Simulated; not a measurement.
The cell is COD entry 1522365, as deposited and not checked against the literature; nothing was relaxed.

GdNi₅: DFT, PBE, all-electron LAPW, scalar-relativistic.

```yaml
crystal:
  lattice:
    - [4.8999980607, 0.0, 0.0]
    - [-2.4499990304, 4.2435227991, 0.0]
    - [0.0, 0.0, 3.97]
  atoms:
    - { symbol: Gd, position: [0.0, 0.0, 0.0], spin: 7.0 }
    - { symbol: Ni, position: [0.5, 0.0, 0.5], spin: 1.5 }
    - { symbol: Ni, position: [0.5, 0.5, 0.5], spin: 1.5 }
    - { symbol: Ni, position: [0.0, 0.5, 0.5], spin: 1.5 }
    - { symbol: Ni, position: [0.3333333333, 0.6666666667, 0.0], spin: 1.5 }
    - { symbol: Ni, position: [0.6666666667, 0.3333333333, 0.0], spin: 1.5 }
magnetization:
  spin_polarized: true
kpoints:
  mp_grid: { grid: [7, 7, 7] }
  band_path:
    path:
      - [0.0, 0.0, 0.0]
      - [0.5, 0.0, 0.0]
      - [0.3333333333, 0.3333333333, 0.0]
      - [0.0, 0.0, 0.0]
      - [0.0, 0.0, 0.5]
      - [0.5, 0.0, 0.5]
      - [0.3333333333, 0.3333333333, 0.5]
      - [0.0, 0.0, 0.5]
      - [0.5, 0.0, 0.5]
    npoints: 8
scf:
  occupations: { method: fermi_dirac, width: 0.05 }
hamiltonian:
  xc: pbe
  pseudopotentials: { kind: all_electron, lapw: { basis_error: 0.0005 } }
output:
  forces: true
  stress: true
  eigenvalues: true
  populations: true
  dos: { projected: true, de: 0.2, e_range: [-14, 8] }
```

Output:

```
Gd: projections on atomic orbitals take those of the free atom 1s2 2s2 2p6 3s2 3p6 3d10 4s2 4p6 4d10 4f7 5s2 5p6 5d1 6s2, of charge +0.00 (hamiltonian.pseudopotentials.projection_atoms)
Ni: projections on atomic orbitals take those of the free atom 1s2 2s2 2p6 3s2 3p6 3d8 4s2, of charge +0.00 (hamiltonian.pseudopotentials.projection_atoms)
LAPW: plane waves up to 9.595 Å⁻¹, error target 5.0e-4 eV per atom; small_component_spin mean_spin; Ni in spheres of 1.219 Å, 18 of its electrons in bands, Dirac shells []; Gd in spheres of 1.330 Å, 36 of its electrons in bands, Dirac shells []
Engine: dft
Pseudopotentials: kind: all_electron
Pseudopotential: Gd, LAPW, valence charge 36, Koelling and Harmon's equation, gaussian nucleus
Pseudopotential: Ni, LAPW, valence charge 18, Koelling and Harmon's equation, gaussian nucleus
Functional definition: PBE
  parameter kappa = 0.804
  parameter beta = 0.06672455060314922
  exchange = pbe_x(kappa = kappa, mu = beta*pi^2/3)
  correlation = pbe_c(beta = beta)
Crystal: 6 atoms, lattice volume = 82.549 Å³
Basis set: ecut = 350.7844905397176 eV, 1255 PW (Γ), exchange–correlation at level 2
Bands: 85, of which v1, the nominal top of the filled ones, is band 63 counted from 1 (62 counted from 0)
Symmetry: 24 space group operations
Space group: P6/mmm (ITA 191), of the structure as read, at distance tolerance 4.4e-5 Å
Magnetic group: BNS 191.233 (UNI 1463), of the structure as read, at distance tolerance 4.4e-5 Å
k-points: 32 of 343
Non-local potential: Gd, projectors of the file, none
Non-local potential: Ni, projectors of the file, none
Initial density: superposition of atomic densities (chi_scale 0.1, normalization cell, long waves kept (reshape's long-wave potential 0.00 eV rms))
Starting moments: Σ|m| = 14.5 μB on 6 of 6 sites
Initial wavefunctions: plane waves of lowest kinetic energy (no species holds an atomic orbital)
Functional: x = pbe(κ = 0.804, μ = 0.2195149727645171), c = pbe(β = 0.06672455060314922)
iter 1 solved again at ethr=2.53e-3 eV; its pass at ethr=1.00e-1 eV (dr2=3.19e0 eV) is discarded
SCF iter   1: F=—  HF=-513610.607116 eV  |F-HF|=—  |Δ(HF+E_count)|=         —  Δρ=5.64e-2 (↑3.87e-2 ↓5.64e-2)  dr2=3.19e0  dr2_m=1.58e0  M=8.966 μB ∫|m|=9.196 μB  β_m=0.30  ethr=2.53e-3  ⟨swp⟩=2.0  Hψ=35900  notcnv=0
Mixer restart at iter 1: flushing history
preconditioner: auto → Kerker (q_TF=auto, 2.928 Å⁻¹)  [metal: Δε(μ)=0.055 eV  Ē_g=10.446 eV  σ=0.050 eV  W_gap=0.27  n_scr=26 (ndim 8)  ℏωp=33.2 eV  f_vac=0.000  D(μ)=5.10/eV (n_scr^D=46)]
spin=Collinear: Kerker preconditioning applied to the charge; magnetization (m = ρ↑ − ρ↓) channel mixes plain (no charge-response kernel on spin).
SCF iter   2: F=—  HF=-513610.236168 eV  |F-HF|=—  |Δ(HF+E_count)|=   3.71e-1  Δρ=3.99e-2 (↑2.88e-2 ↓3.99e-2)  dr2=1.78e0  dr2_m=8.15e-1  M=8.874 μB ∫|m|=9.112 μB  β_m=0.64  ethr=2.53e-3  ⟨swp⟩=2.0  Hψ=16392  notcnv=0
SCF iter   3: F=—  HF=-513611.678447 eV  |F-HF|=—  |Δ(HF+E_count)|=    1.44e0  Δρ=2.20e-2 (↑1.34e-2 ↓2.20e-2)  dr2=2.51e0  dr2_m=2.64e-2  M=8.331 μB ∫|m|=8.554 μB  β_m=0.47  ethr=1.41e-3  ⟨swp⟩=2.0  Hψ=15934  notcnv=0
SCF iter   4: F=—  HF=-513609.503564 eV  |F-HF|=—  |Δ(HF+E_count)|=    2.17e0  Δρ=4.31e-3 (↑4.31e-3 ↓4.00e-3)  dr2=2.01e-1  dr2_m=5.60e-4  M=8.468 μB ∫|m|=8.691 μB  β_m=0.73  ethr=1.41e-3  ⟨swp⟩=2.3  Hψ=16009  notcnv=0
SCF iter   5: F=—  HF=-513609.523997 eV  |F-HF|=—  |Δ(HF+E_count)|=         —  Δρ=3.99e-3 (↑3.34e-3 ↓3.99e-3)  dr2=1.23e-1  dr2_m=2.85e-4  M=8.470 μB ∫|m|=8.665 μB  β_m=0.73  ethr=1.60e-4  ⟨swp⟩=2.0  Hψ=15896  notcnv=0
the basis was enlarged: its passes take 3.5 MiB over the memory plan, 2 of 2 planned eigensolver slots
SCF iter   6: F=—  HF=-513609.505388 eV  |F-HF|=—  |Δ(HF+E_count)|=   1.86e-2  Δρ=2.70e-3 (↑2.30e-3 ↓2.70e-3)  dr2=6.39e-2  dr2_m=1.24e-4  M=8.452 μB ∫|m|=8.642 μB  β_m=0.62  ethr=9.78e-5  ⟨swp⟩=2.0  Hψ=15677  notcnv=0
SCF iter   7: F=—  HF=-513609.493710 eV  |F-HF|=—  |Δ(HF+E_count)|=   1.17e-2  Δρ=1.13e-3 (↑1.13e-3 ↓1.08e-3)  dr2=1.28e-2  dr2_m=2.69e-5  M=8.462 μB ∫|m|=8.643 μB  β_m=0.60  ethr=5.07e-5  ⟨swp⟩=2.0  Hψ=15053  notcnv=0
SCF iter   8: F=—  HF=-513609.491849 eV  |F-HF|=—  |Δ(HF+E_count)|=   1.86e-3  Δρ=4.14e-4 (↑4.14e-4 ↓3.53e-4)  dr2=1.47e-3  dr2_m=5.74e-6  M=8.474 μB ∫|m|=8.651 μB  β_m=0.53  ethr=1.01e-5  ⟨swp⟩=2.0  Hψ=15119  notcnv=0
iter 9 solved again at ethr=1.16e-7 eV; its pass at ethr=1.16e-6 eV (dr2=1.46e-4 eV) is discarded
SCF iter   9: F=—  HF=-513609.491471 eV  |F-HF|=—  |Δ(HF+E_count)|=   3.78e-4  Δρ=1.84e-4 (↑1.28e-4 ↓1.84e-4)  dr2=1.46e-4  dr2_m=2.96e-6  M=8.484 μB ∫|m|=8.662 μB  β_m=0.77  ethr=1.16e-7  ⟨swp⟩=2.0  Hψ=25749  notcnv=0
SCF iter  10: F=—  HF=-513609.491504 eV  |F-HF|=—  |Δ(HF+E_count)|=   3.30e-5  Δρ=6.00e-5 (↑4.95e-5 ↓6.00e-5)  dr2=1.26e-5  dr2_m=6.06e-7  M=8.488 μB ∫|m|=8.671 μB  β_m=0.77  ethr=1.16e-7  ⟨swp⟩=2.3  Hψ=15131  notcnv=0
SCF iter  11: F=—  HF=-513609.491505 eV  |F-HF|=—  |Δ(HF+E_count)|=   1.19e-6  Δρ=3.08e-5 (↑2.74e-5 ↓3.08e-5)  dr2=4.83e-6  dr2_m=3.99e-8  M=8.487 μB ∫|m|=8.672 μB  β_m=0.89  ethr=1.00e-8  ⟨swp⟩=2.0  Hψ=15106  notcnv=0
SCF iter  12: F=—  HF=-513609.491505 eV  |F-HF|=—  |Δ(HF+E_count)|=   2.13e-7  Δρ=8.35e-6 (↑8.35e-6 ↓7.80e-6)  dr2=3.54e-7  dr2_m=6.07e-9  M=8.487 μB ∫|m|=8.672 μB  β_m=0.94  ethr=3.83e-9  ⟨swp⟩=2.1  Hψ=15112  notcnv=0
SCF iter  13: F=—  HF=-513609.491505 eV  |F-HF|=—  |Δ(HF+E_count)|=   2.18e-7  Δρ=3.32e-6 (↑3.19e-6 ↓3.32e-6)  dr2=5.81e-8  dr2_m=1.50e-9  M=8.487 μB ∫|m|=8.672 μB  β_m=0.97  ethr=2.81e-10  ⟨swp⟩=2.0  Hψ=15106  notcnv=0
SCF iter  14: F=—  HF=-513609.491505 eV  |F-HF|=—  |Δ(HF+E_count)|=   5.92e-8  Δρ=3.95e-6 (↑2.62e-6 ↓3.95e-6)  dr2=7.45e-8  dr2_m=4.48e-10  M=8.487 μB ∫|m|=8.672 μB  β_m=0.67  ethr=4.61e-11  ⟨swp⟩=2.8  Hψ=15240  notcnv=0
SCF iter  15: F=—  HF=-513609.491505 eV  |F-HF|=—  |Δ(HF+E_count)|=   4.29e-8  Δρ=1.28e-6 (↑8.52e-7 ↓1.28e-6)  dr2=7.97e-9  dr2_m=4.41e-11  M=8.487 μB ∫|m|=8.672 μB  β_m=0.83  ethr=4.61e-11  ⟨swp⟩=2.0  Hψ=15106  notcnv=0
SCF iter  16: F=-513609.491505 eV  HF=-513609.491505 eV  |F-HF|=3.23e-8  |Δ(HF+E_count)|=   2.62e-9  Δρ=1.28e-6 (↑7.19e-7 ↓1.28e-6)  dr2=7.16e-9  dr2_m=6.69e-11  M=8.487 μB ∫|m|=8.672 μB  ethr=1.85e-11 (applied; sched 6.33e-12)  ⟨swp⟩=2.0  Hψ=15106  notcnv=0
SCF 1 converged in 16 iterations: F = -513609.491505 eV  dr2 = 7.16e-9
NSCF: frozen V_eff on 65 k-points
SCF converged after 16 iterations
Magnetization: 8.4871 μB (67.2435 up, 58.7565 down)
Absolute magnetization: 8.6718 μB (∫|ρ↑−ρ↓|)
Spin contamination: 0.0250 ħ² per cell (⟨S²⟩ above its minimum at these occupations)
Per-site moments (μB) at R_I (Å): [(6.889019641095693, 1.3296779118735318), (0.3474320183611397, 1.2187141351167252), (0.3474320183611397, 1.2187141351167252), (0.3474320183611397, 1.2187141351167252), (0.28403384710440704, 1.2187141351167252), (0.28403384710440704, 1.2187141351167252)]
Free energy (F): -513609.491505 eV
Harris-Foulkes:  -513609.491505 eV  (|F-HF|=3.23e-8)
Internal energy: -513609.444466 eV  (E = F + TS)
E sigma→0 (E₀):  -513609.467985 eV
Entropy (-TS):   -0.047039 eV (-7.840 meV/atom)
Fermi energy:    17.559225 eV
--- Per-component energies (eV) ---
  E_band       = -4787.797575
  E_kinetic    = 543602.545023
  E_xc         = -15460.067079
  E_electrostatic = -1041751.922410  (all electrons and nuclei)
  E_smearing   = -0.047039  (= −TS)
  E_closure    = 0.000000  (closes the sum)
  E_atoms      = -513557.958331  (free atoms, spherical and without spin; not in F)
  Σ components = -513609.491505   (vs F -513609.491505, Δ=0.00e0)
  Basis errors (estimates in eV, not in F): energy 1.7e-4 per atom: plane waves 1.4e-4 (7.7e-5 summed), levels above the bands 7.6e-114, relativity 4.0e-8, radial functions 2.2e-5, core shells 4.9e-10; eigenvalues (radial functions only) 2.9e-7; not estimated: angular momenta, meshes, grids; target (lapw.basis_error) 5.0e-4; muffin-tin radii Ni 1.219 Å, Gd 1.330 Å
--- Forces (eV/Å), atoms counted from 1 ---
  atom   1  Gd    -0.00000000    -0.00000000     0.00000000
  atom   2  Ni     0.00000000     0.00000000     0.00000000
  atom   3  Ni    -0.00000000    -0.00000000     0.00000000
  atom   4  Ni     0.00000000     0.00000000     0.00000000
  atom   5  Ni     0.00000000    -0.00000000     0.00000000
  atom   6  Ni    -0.00000000     0.00000000     0.00000000
  max |Σ_I F_I| component: 4.63e-18 eV/Å
--- Stress (GPa, compression-positive) ---
        0.255665       0.000000       0.000000
        0.000000       0.255665       0.000000
        0.000000       0.000000      -0.058025
  P = ⅓ Tr σ = 0.1511 GPa (1.511 kbar)
--- Band table (eV; the first three rows and the last of 64) ---
  k-point 0 ↑: bands = ["-346.4633", "-253.5378", "-253.4920", "-253.4920", "-125.0612", "-125.0496", "-125.0496", "-125.0184", "-125.0184", "-85.6631", "-85.6407", "-85.6407", "-85.4563", "-85.4552", "-46.2686", "-46.1655", "-46.1245", "-46.1245", "-46.0446", "-46.0425", "-46.0425", "-45.9437", "-45.9034", "-45.9034", "-45.8484", "-45.7673", "-45.7673", "-45.7454", "-45.7454", "-26.7316", "-4.2157", "-4.2157", "-4.1440", "9.6750", "13.2758", "13.7449", "13.7449", "13.7542", "13.7556", "13.7556", "13.7628", "13.8134", "14.0761", "14.0761", "14.2050", "14.3241", "14.3241", "14.3577", "14.6894", "14.6894", "14.9676", "15.4960", "15.4960", "15.9919", "15.9919", "16.1852", "16.2046", "16.2046", "16.5838", "16.5838", "16.6237", "16.7913", "16.7913", "17.4421", "17.4469", "17.4469", "18.8152", "18.8152", "18.8167", "19.0958", "19.5224", "20.3708", "20.3708", "21.8286", "21.8286", "25.4808", "26.1276", "26.1276", "28.2076", "28.2076", "28.7768", "29.2106", "29.2401", "29.3839", "29.3839"]
  k-point 1 ↑: bands = ["-346.4633", "-253.5378", "-253.4920", "-253.4920", "-125.0612", "-125.0496", "-125.0496", "-125.0184", "-125.0184", "-85.6628", "-85.6407", "-85.6407", "-85.4566", "-85.4552", "-46.2753", "-46.1547", "-46.1239", "-46.1239", "-46.0453", "-46.0453", "-46.0378", "-45.9548", "-45.9033", "-45.9033", "-45.8484", "-45.7644", "-45.7644", "-45.7460", "-45.7460", "-26.7304", "-4.2132", "-4.2132", "-4.1756", "9.9030", "13.2934", "13.6826", "13.6826", "13.7065", "13.7504", "13.7504", "13.7535", "13.8118", "14.0395", "14.1362", "14.1362", "14.3093", "14.4029", "14.4029", "14.7481", "14.7481", "15.4931", "15.5613", "15.5613", "15.8130", "15.8130", "16.0975", "16.4281", "16.4281", "16.5915", "16.5915", "16.6192", "16.8102", "16.8102", "17.2331", "17.2331", "17.4422", "17.9381", "18.6922", "18.6922", "18.7866", "19.7158", "19.7158", "20.2177", "22.7787", "22.7787", "25.7388", "25.7388", "26.3355", "26.9312", "27.8805", "27.8805", "28.9008", "29.3760", "29.3760", "31.8632"]
  k-point 2 ↑: bands = ["-346.4633", "-253.5378", "-253.4920", "-253.4920", "-125.0612", "-125.0496", "-125.0496", "-125.0184", "-125.0184", "-85.6621", "-85.6407", "-85.6407", "-85.4573", "-85.4552", "-46.2891", "-46.1243", "-46.1225", "-46.1225", "-46.0514", "-46.0514", "-46.0238", "-45.9856", "-45.9033", "-45.9033", "-45.8484", "-45.7583", "-45.7583", "-45.7476", "-45.7476", "-26.7278", "-4.2458", "-4.2077", "-4.2077", "10.5554", "13.2121", "13.4819", "13.5731", "13.5731", "13.7426", "13.7638", "13.7638", "13.8082", "13.8740", "14.2032", "14.2032", "14.5131", "14.6243", "14.6243", "14.9089", "14.9089", "15.6212", "15.6212", "15.6835", "15.6835", "15.8621", "16.3133", "16.5173", "16.6090", "16.6325", "16.6325", "16.6790", "16.6790", "16.7796", "16.7796", "16.9155", "16.9155", "17.4423", "18.3289", "18.3289", "18.6767", "18.9589", "18.9589", "21.1791", "24.3333", "24.3333", "24.9704", "24.9704", "25.1395", "27.0175", "27.6027", "27.6027", "28.9945", "28.9945", "29.5646", "30.6498"]
  k-point 31 ↓: bands = ["-340.4839", "-247.5859", "-247.5601", "-247.5601", "-119.1737", "-119.1653", "-119.1653", "-119.1440", "-119.1440", "-85.2104", "-85.2065", "-85.1978", "-85.0994", "-85.0990", "-45.7588", "-45.7271", "-45.6345", "-45.6337", "-45.6326", "-45.6273", "-45.5845", "-45.5822", "-45.5395", "-45.5096", "-45.4984", "-45.4391", "-45.4389", "-45.4383", "-45.4375", "-23.6820", "-2.1541", "-2.0670", "-2.0525", "12.8374", "13.2963", "13.9162", "13.9247", "14.4638", "14.5470", "14.9882", "15.0350", "15.2086", "15.2909", "15.3240", "15.7210", "15.7878", "15.8441", "15.8917", "16.0145", "16.1494", "16.3787", "16.5274", "16.7512", "16.8651", "16.9848", "17.0579", "17.1596", "17.1728", "17.4683", "17.6100", "18.0804", "18.4792", "18.5568", "18.8919", "18.9868", "18.9926", "19.0424", "19.0516", "19.1268", "19.2188", "19.7395", "21.6220", "21.9438", "22.6281", "23.0396", "24.1068", "27.0838", "28.0595", "28.1439", "28.7105", "29.0423", "31.1356", "31.2041", "31.4282", "32.0392"]
--- Löwdin populations: 6 sites ---
  site symbol       q [e]    m [muB]
     0     Gd     64.2933     6.9652
     1     Ni     27.7583     0.3416
     2     Ni     27.7583     0.3416
     3     Ni     27.7583     0.3416
     4     Ni     27.7326     0.2811
     5     Ni     27.7326     0.2811
  spilling = 0.004739 (of n_electrons = 204.000000)
```

populations.tsv:

```
# site	symbol	l	j	q_up	q_dn
# orbitals = lowdin
# n_electrons = 204.000000
# spilling = 0.004739
# projection_atom_Gd: 1s2 2s2 2p6 3s2 3p6 3d10 4s2 4p6 4d10 4f7 5s2 5p6 5d1 6s2
# projection_atom_Ni: 1s2 2s2 2p6 3s2 3p6 3d8 4s2
0	Gd	0_1S	-	1.000000	1.000000
0	Gd	0_2S	-	0.999995	0.999995
0	Gd	0_3S	-	0.999938	0.999937
0	Gd	0_4S	-	0.999309	0.999317
0	Gd	0_5S	-	0.986485	0.989388
0	Gd	0_6S	-	0.401230	0.381004
0	Gd	1_2P	-	3.000000	3.000000
0	Gd	1_3P	-	2.999999	2.999999
0	Gd	1_4P	-	2.999968	2.999968
0	Gd	1_5P	-	2.993968	2.988539
0	Gd	2_3D	-	4.999999	4.999998
0	Gd	2_4D	-	4.999970	4.999964
0	Gd	2_5D	-	1.255641	1.164388
0	Gd	3_4F	-	6.992710	0.141545
1	Ni	0_1S	-	0.999994	0.999994
1	Ni	0_2S	-	0.999681	0.999679
1	Ni	0_3S	-	0.992331	0.992308
1	Ni	0_4S	-	0.467392	0.478889
1	Ni	1_2P	-	2.999997	2.999997
1	Ni	1_3P	-	2.998876	2.998811
1	Ni	2_3D	-	4.591689	4.238650
2	Ni	0_1S	-	0.999994	0.999994
2	Ni	0_2S	-	0.999681	0.999679
2	Ni	0_3S	-	0.992331	0.992308
2	Ni	0_4S	-	0.467392	0.478889
2	Ni	1_2P	-	2.999997	2.999997
2	Ni	1_3P	-	2.998876	2.998811
2	Ni	2_3D	-	4.591689	4.238650
3	Ni	0_1S	-	0.999994	0.999994
3	Ni	0_2S	-	0.999681	0.999679
3	Ni	0_3S	-	0.992331	0.992308
3	Ni	0_4S	-	0.467392	0.478889
3	Ni	1_2P	-	2.999997	2.999997
3	Ni	1_3P	-	2.998876	2.998811
3	Ni	2_3D	-	4.591689	4.238650
4	Ni	0_1S	-	0.999992	0.999991
4	Ni	0_2S	-	0.999565	0.999560
4	Ni	0_3S	-	0.989860	0.989774
4	Ni	0_4S	-	0.446679	0.452965
4	Ni	1_2P	-	2.999996	2.999995
4	Ni	1_3P	-	2.998222	2.998088
4	Ni	2_3D	-	4.572539	4.285371
5	Ni	0_1S	-	0.999992	0.999991
5	Ni	0_2S	-	0.999565	0.999560
5	Ni	0_3S	-	0.989860	0.989774
5	Ni	0_4S	-	0.446679	0.452965
5	Ni	1_2P	-	2.999996	2.999995
5	Ni	1_3P	-	2.998222	2.998088
5	Ni	2_3D	-	4.572539	4.285371
```

Semilocal functionals without a Hubbard term describe localised f shells poorly; where the shell is localised, the real material differs.

The magnetic state is the one reached from the start moments; no search over orders was made, so it needn't be the ground state.

Timing: the run behind this (6 atoms in its input) took 3.5 min of wall time on 2 threads (processor not recorded). The program was a development build.
